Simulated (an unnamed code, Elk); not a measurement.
## Band structure of YbAs

```
Yb As
1.0
     0.00000    2.84900    2.84900
     2.84900    0.00000    2.84900
     2.84900    2.84900    0.00000
Yb As
1 1
Direct
  0.00000 0.00000 0.00000
  0.50000 0.50000 0.50000
```

Atoms are numbered in the order listed.

The cell is COD entry 9008770, as deposited and not checked against the literature; nothing was relaxed.

Semilocal functionals without a Hubbard term describe localised f shells poorly; where the shell is localised, the real material differs.

No spin–orbit coupling, which matters for the heavy atoms here.

The calculation used DFT, PBE, all-electron APW+lo, Dirac cores, scalar-relativistic bands in Elk 11.2.3 with local patches.

Settings: a Γ-centred 10×10×10 k mesh, Fermi–Dirac smearing of 0.0272 eV, R·Kmax = 8 on the mean sphere radius, lmax = 10, no spin polarisation; the unnamed code's LAPW agrees with Elk's plain run of this crystal in finding no gap (where the two part, Elk's levels and gaps are left out).

Points in fractions of the reciprocal vectors of this cell: Γ (0, 0, 0), X (0.5, 0, 0.5), U (0.625, 0.25, 0.625), K (0.375, 0.375, 0.75), L (0.5, 0.5, 0.5), W (0.5, 0.25, 0.75). The path joins them by straight lines in the order Γ–X–U–K–Γ–L–W–X; legs that retrace an earlier one aren't tabulated. Energies are in eV from the Fermi level.

Problem. Metal or insulator at this level of theory?

Solution. No gap opens: metallic or semimetallic.

Problem. Tabulate bands 14 to 21, counted from the lowest band of the run, along the path.

Solution. 
```json
{"k (1/Å)": "0.00", "point": "Γ", "band 14": "-0.35", "band 15": "-0.32", "band 16": "-0.32", "band 17": "-0.32", "band 18": "1.57", "band 19": "1.57", "band 20": "1.57", "band 21": "2.88"}
{"k (1/Å)": "0.11", "point": "", "band 14": "-0.35", "band 15": "-0.32", "band 16": "-0.32", "band 17": "-0.32", "band 18": "1.15", "band 19": "1.42", "band 20": "1.42", "band 21": "2.80"}
{"k (1/Å)": "0.21", "point": "", "band 14": "-0.35", "band 15": "-0.32", "band 16": "-0.32", "band 17": "-0.32", "band 18": "0.46", "band 19": "1.15", "band 20": "1.15", "band 21": "2.59"}
{"k (1/Å)": "0.32", "point": "", "band 14": "-0.35", "band 15": "-0.33", "band 16": "-0.33", "band 17": "-0.33", "band 18": "-0.01", "band 19": "0.90", "band 20": "0.90", "band 21": "2.29"}
{"k (1/Å)": "0.42", "point": "", "band 14": "-0.34", "band 15": "-0.34", "band 16": "-0.34", "band 17": "-0.34", "band 18": "-0.21", "band 19": "0.69", "band 20": "0.69", "band 21": "1.97"}
{"k (1/Å)": "0.53", "point": "", "band 14": "-0.35", "band 15": "-0.35", "band 16": "-0.34", "band 17": "-0.34", "band 18": "-0.30", "band 19": "0.55", "band 20": "0.55", "band 21": "1.64"}
{"k (1/Å)": "0.63", "point": "", "band 14": "-0.36", "band 15": "-0.36", "band 16": "-0.35", "band 17": "-0.35", "band 18": "-0.32", "band 19": "0.47", "band 20": "0.47", "band 21": "1.35"}
{"k (1/Å)": "0.74", "point": "", "band 14": "-0.37", "band 15": "-0.37", "band 16": "-0.37", "band 17": "-0.36", "band 18": "-0.31", "band 19": "0.42", "band 20": "0.42", "band 21": "1.10"}
{"k (1/Å)": "0.84", "point": "", "band 14": "-0.39", "band 15": "-0.37", "band 16": "-0.37", "band 17": "-0.37", "band 18": "-0.30", "band 19": "0.40", "band 20": "0.40", "band 21": "0.89"}
{"k (1/Å)": "0.95", "point": "", "band 14": "-0.40", "band 15": "-0.37", "band 16": "-0.37", "band 17": "-0.37", "band 18": "-0.29", "band 19": "0.40", "band 20": "0.40", "band 21": "0.76"}
{"k (1/Å)": "1.05", "point": "", "band 14": "-0.40", "band 15": "-0.37", "band 16": "-0.37", "band 17": "-0.37", "band 18": "-0.28", "band 19": "0.40", "band 20": "0.40", "band 21": "0.68"}
{"k (1/Å)": "1.10", "point": "X", "band 14": "-0.40", "band 15": "-0.37", "band 16": "-0.37", "band 17": "-0.37", "band 18": "-0.28", "band 19": "0.40", "band 20": "0.40", "band 21": "0.67"}
{"k (1/Å)": "1.15", "point": "", "band 14": "-0.40", "band 15": "-0.37", "band 16": "-0.37", "band 17": "-0.37", "band 18": "-0.28", "band 19": "0.27", "band 20": "0.39", "band 21": "0.82"}
{"k (1/Å)": "1.25", "point": "", "band 14": "-0.40", "band 15": "-0.37", "band 16": "-0.37", "band 17": "-0.37", "band 18": "-0.28", "band 19": "-0.09", "band 20": "0.30", "band 21": "1.27"}
{"k (1/Å)": "1.35", "point": "", "band 14": "-0.40", "band 15": "-0.38", "band 16": "-0.37", "band 17": "-0.37", "band 18": "-0.28", "band 19": "-0.27", "band 20": "0.16", "band 21": "1.74"}
{"k (1/Å)": "1.44", "point": "", "band 14": "-0.40", "band 15": "-0.38", "band 16": "-0.37", "band 17": "-0.37", "band 18": "-0.33", "band 19": "-0.28", "band 20": "0.01", "band 21": "2.27"}
{"k (1/Å)": "1.49", "point": "U", "band 14": "-0.40", "band 15": "-0.39", "band 16": "-0.38", "band 17": "-0.37", "band 18": "-0.34", "band 19": "-0.28", "band 20": "-0.06", "band 21": "2.55"}
{"k (1/Å)": "1.54", "point": "", "band 14": "-0.40", "band 15": "-0.39", "band 16": "-0.38", "band 17": "-0.37", "band 18": "-0.34", "band 19": "-0.28", "band 20": "-0.09", "band 21": "2.68"}
{"k (1/Å)": "1.65", "point": "", "band 14": "-0.40", "band 15": "-0.39", "band 16": "-0.38", "band 17": "-0.37", "band 18": "-0.35", "band 19": "-0.28", "band 20": "-0.16", "band 21": "3.13"}
{"k (1/Å)": "1.75", "point": "", "band 14": "-0.40", "band 15": "-0.40", "band 16": "-0.38", "band 17": "-0.37", "band 18": "-0.36", "band 19": "-0.28", "band 20": "-0.21", "band 21": "3.72"}
{"k (1/Å)": "1.86", "point": "", "band 14": "-0.40", "band 15": "-0.40", "band 16": "-0.38", "band 17": "-0.36", "band 18": "-0.36", "band 19": "-0.28", "band 20": "-0.21", "band 21": "4.02"}
{"k (1/Å)": "1.96", "point": "", "band 14": "-0.40", "band 15": "-0.40", "band 16": "-0.38", "band 17": "-0.37", "band 18": "-0.35", "band 19": "-0.28", "band 20": "-0.19", "band 21": "3.41"}
{"k (1/Å)": "2.06", "point": "", "band 14": "-0.40", "band 15": "-0.39", "band 16": "-0.38", "band 17": "-0.37", "band 18": "-0.35", "band 19": "-0.28", "band 20": "-0.12", "band 21": "2.88"}
{"k (1/Å)": "2.17", "point": "K", "band 14": "-0.40", "band 15": "-0.39", "band 16": "-0.38", "band 17": "-0.37", "band 18": "-0.34", "band 19": "-0.28", "band 20": "-0.06", "band 21": "2.55"}
{"k (1/Å)": "2.27", "point": "", "band 14": "-0.40", "band 15": "-0.40", "band 16": "-0.38", "band 17": "-0.37", "band 18": "-0.35", "band 19": "-0.28", "band 20": "-0.17", "band 21": "3.26"}
{"k (1/Å)": "2.38", "point": "", "band 14": "-0.40", "band 15": "-0.40", "band 16": "-0.38", "band 17": "-0.37", "band 18": "-0.35", "band 19": "-0.28", "band 20": "-0.23", "band 21": "4.06"}
{"k (1/Å)": "2.49", "point": "", "band 14": "-0.40", "band 15": "-0.39", "band 16": "-0.38", "band 17": "-0.36", "band 18": "-0.34", "band 19": "-0.28", "band 20": "-0.25", "band 21": "4.91"}
{"k (1/Å)": "2.59", "point": "", "band 14": "-0.39", "band 15": "-0.38", "band 16": "-0.36", "band 17": "-0.36", "band 18": "-0.32", "band 19": "-0.26", "band 20": "-0.25", "band 21": "4.48"}
{"k (1/Å)": "2.70", "point": "", "band 14": "-0.38", "band 15": "-0.36", "band 16": "-0.35", "band 17": "-0.34", "band 18": "-0.30", "band 19": "-0.21", "band 20": "-0.19", "band 21": "4.08"}
{"k (1/Å)": "2.81", "point": "", "band 14": "-0.37", "band 15": "-0.35", "band 16": "-0.35", "band 17": "-0.33", "band 18": "-0.25", "band 19": "-0.09", "band 20": "-0.02", "band 21": "3.73"}
{"k (1/Å)": "2.91", "point": "", "band 14": "-0.35", "band 15": "-0.35", "band 16": "-0.34", "band 17": "-0.32", "band 18": "-0.15", "band 19": "0.15", "band 20": "0.27", "band 21": "3.43"}
{"k (1/Å)": "3.02", "point": "", "band 14": "-0.35", "band 15": "-0.34", "band 16": "-0.33", "band 17": "-0.32", "band 18": "0.07", "band 19": "0.51", "band 20": "0.65", "band 21": "3.19"}
{"k (1/Å)": "3.12", "point": "", "band 14": "-0.35", "band 15": "-0.33", "band 16": "-0.32", "band 17": "-0.32", "band 18": "0.55", "band 19": "0.94", "band 20": "1.06", "band 21": "3.02"}
{"k (1/Å)": "3.23", "point": "", "band 14": "-0.35", "band 15": "-0.32", "band 16": "-0.32", "band 17": "-0.32", "band 18": "1.19", "band 19": "1.36", "band 20": "1.41", "band 21": "2.91"}
{"k (1/Å)": "3.34", "point": "Γ", "band 14": "-0.35", "band 15": "-0.32", "band 16": "-0.32", "band 17": "-0.32", "band 18": "1.57", "band 19": "1.57", "band 20": "1.57", "band 21": "2.88"}
{"k (1/Å)": "3.44", "point": "", "band 14": "-0.35", "band 15": "-0.32", "band 16": "-0.32", "band 17": "-0.32", "band 18": "1.23", "band 19": "1.40", "band 20": "1.40", "band 21": "2.96"}
{"k (1/Å)": "3.54", "point": "", "band 14": "-0.35", "band 15": "-0.33", "band 16": "-0.33", "band 17": "-0.32", "band 18": "0.62", "band 19": "1.03", "band 20": "1.03", "band 21": "3.12"}
{"k (1/Å)": "3.64", "point": "", "band 14": "-0.35", "band 15": "-0.33", "band 16": "-0.33", "band 17": "-0.32", "band 18": "0.12", "band 19": "0.64", "band 20": "0.64", "band 21": "3.20"}
{"k (1/Å)": "3.74", "point": "", "band 14": "-0.35", "band 15": "-0.34", "band 16": "-0.34", "band 17": "-0.31", "band 18": "-0.15", "band 19": "0.28", "band 20": "0.28", "band 21": "3.30"}
{"k (1/Å)": "3.84", "point": "", "band 14": "-0.36", "band 15": "-0.35", "band 16": "-0.35", "band 17": "-0.31", "band 18": "-0.25", "band 19": "0.00", "band 20": "0.00", "band 21": "3.44"}
{"k (1/Å)": "3.94", "point": "", "band 14": "-0.38", "band 15": "-0.37", "band 16": "-0.37", "band 17": "-0.31", "band 18": "-0.29", "band 19": "-0.19", "band 20": "-0.19", "band 21": "3.66"}
{"k (1/Å)": "4.04", "point": "", "band 14": "-0.40", "band 15": "-0.37", "band 16": "-0.37", "band 17": "-0.31", "band 18": "-0.30", "band 19": "-0.30", "band 20": "-0.29", "band 21": "3.96"}
{"k (1/Å)": "4.14", "point": "", "band 14": "-0.41", "band 15": "-0.38", "band 16": "-0.38", "band 17": "-0.35", "band 18": "-0.35", "band 19": "-0.31", "band 20": "-0.29", "band 21": "4.32"}
{"k (1/Å)": "4.24", "point": "", "band 14": "-0.42", "band 15": "-0.39", "band 16": "-0.39", "band 17": "-0.37", "band 18": "-0.37", "band 19": "-0.31", "band 20": "-0.29", "band 21": "4.67"}
{"k (1/Å)": "4.29", "point": "L", "band 14": "-0.42", "band 15": "-0.40", "band 16": "-0.40", "band 17": "-0.37", "band 18": "-0.37", "band 19": "-0.31", "band 20": "-0.29", "band 21": "4.74"}
{"k (1/Å)": "4.34", "point": "", "band 14": "-0.42", "band 15": "-0.40", "band 16": "-0.40", "band 17": "-0.37", "band 18": "-0.37", "band 19": "-0.31", "band 20": "-0.29", "band 21": "4.74"}
{"k (1/Å)": "4.45", "point": "", "band 14": "-0.42", "band 15": "-0.40", "band 16": "-0.39", "band 17": "-0.36", "band 18": "-0.36", "band 19": "-0.30", "band 20": "-0.29", "band 21": "4.68"}
{"k (1/Å)": "4.55", "point": "", "band 14": "-0.41", "band 15": "-0.40", "band 16": "-0.39", "band 17": "-0.36", "band 18": "-0.36", "band 19": "-0.28", "band 20": "-0.28", "band 21": "4.59"}
{"k (1/Å)": "4.66", "point": "", "band 14": "-0.41", "band 15": "-0.40", "band 16": "-0.39", "band 17": "-0.36", "band 18": "-0.36", "band 19": "-0.28", "band 20": "-0.25", "band 21": "4.51"}
{"k (1/Å)": "4.76", "point": "", "band 14": "-0.41", "band 15": "-0.40", "band 16": "-0.38", "band 17": "-0.36", "band 18": "-0.36", "band 19": "-0.28", "band 20": "-0.22", "band 21": "4.23"}
{"k (1/Å)": "4.86", "point": "", "band 14": "-0.40", "band 15": "-0.40", "band 16": "-0.38", "band 17": "-0.36", "band 18": "-0.36", "band 19": "-0.28", "band 20": "-0.22", "band 21": "4.10"}
{"k (1/Å)": "4.97", "point": "", "band 14": "-0.40", "band 15": "-0.40", "band 16": "-0.37", "band 17": "-0.36", "band 18": "-0.36", "band 19": "-0.28", "band 20": "-0.22", "band 21": "4.19"}
{"k (1/Å)": "5.07", "point": "W", "band 14": "-0.40", "band 15": "-0.40", "band 16": "-0.37", "band 17": "-0.36", "band 18": "-0.36", "band 19": "-0.28", "band 20": "-0.23", "band 21": "4.34"}
{"k (1/Å)": "5.17", "point": "", "band 14": "-0.40", "band 15": "-0.39", "band 16": "-0.37", "band 17": "-0.37", "band 18": "-0.35", "band 19": "-0.28", "band 20": "-0.21", "band 21": "3.54"}
{"k (1/Å)": "5.27", "point": "", "band 14": "-0.40", "band 15": "-0.38", "band 16": "-0.37", "band 17": "-0.37", "band 18": "-0.32", "band 19": "-0.28", "band 20": "-0.16", "band 21": "2.77"}
{"k (1/Å)": "5.37", "point": "", "band 14": "-0.40", "band 15": "-0.38", "band 16": "-0.37", "band 17": "-0.37", "band 18": "-0.28", "band 19": "-0.24", "band 20": "-0.05", "band 21": "2.05"}
{"k (1/Å)": "5.47", "point": "", "band 14": "-0.40", "band 15": "-0.37", "band 16": "-0.37", "band 17": "-0.37", "band 18": "-0.28", "band 19": "-0.05", "band 20": "0.16", "band 21": "1.39"}
{"k (1/Å)": "5.57", "point": "", "band 14": "-0.40", "band 15": "-0.37", "band 16": "-0.37", "band 17": "-0.37", "band 18": "-0.28", "band 19": "0.27", "band 20": "0.37", "band 21": "0.83"}
{"k (1/Å)": "5.62", "point": "X", "band 14": "-0.40", "band 15": "-0.37", "band 16": "-0.37", "band 17": "-0.37", "band 18": "-0.28", "band 19": "0.40", "band 20": "0.40", "band 21": "0.67"}
```

Wall times with 2 atoms in the input: unnamed code, 20 s on one thread (processor not recorded). The unnamed code was a development build.
